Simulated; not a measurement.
The system is LuSb.

```
CELL_PARAMETERS angstrom
0.00000 3.03933 3.03933
3.03933 0.00000 3.03933
3.03933 3.03933 0.00000
ATOMIC_POSITIONS crystal
Lu 0.00000 0.00000 0.00000
Sb 0.50000 0.50000 0.50000
```

The cell is a database's computed one.

```yaml
Program: an electronic-structure code
Task: relaxation of cell and atoms
Functional: revPBE
Dispersion: D3(BJ)
Potentials_or_basis: built-in PAW
Cutoff: "420 eV (not typed: the program's choice for these potentials)"
k_mesh: 8 × 8 × 8
Occupations: fermi-dirac, width 0.05 eV
Spin: no spin polarisation
```

At the start: volume 28.08 Å³/atom.

How do energy, volume and symmetry change on relaxing?

It ends after 5 steps and the volume is 26.86 Å³/atom (-4.3 %); space group Fm-3m (No. 225, to 0.05 Å).

The path:
| step | energy change (eV) | largest force (eV/Å) | volume (Å³) |
| --- | --- | --- | --- |
| 1 | 0.0000 | 0.0000 | 56.15 |
| 2 | -0.0087 | 0.0000 | 51.88 |
| 3 | -0.0223 | 0.0000 | 53.84 |
| 4 | -0.0224 | 0.0000 | 53.73 |
| 5 | -0.0218 | 0.0000 | 53.73 |

Final structure:
```
Lu Sb
1.0
     0.00000    2.99498    2.99498
     2.99498    0.00000    2.99498
     2.99498    2.99498    0.00000
Lu Sb
1 1
Direct
  0.00000 0.00000 0.00000
  0.50000 0.50000 0.50000
```

Caveat: the plane-wave basis is chosen anew once the cell has moved, so the energies of steps on either side of that aren't comparable; pairwise dispersion overbinds metals, which lowers pressure and volume; the PAW data sets come from PBE, with cores solved anew for the run's functional, which leaves a small shift of forces and pressure.

Timing: the revPBE+D3(BJ) cell relaxation behind this (2 atoms in its input) took 4.7 s on 2 threads of Intel Xeon Platinum 8488C (Sapphire Rapids), with a peak memory of 0.45 GiB. The command was `dft run input.yaml --threads 2 --pin off --max-ram 5632MiB --backend cpu --events-out ev --progress --plain --runs-dir out`. The host was shared with other jobs. The program was a development build.
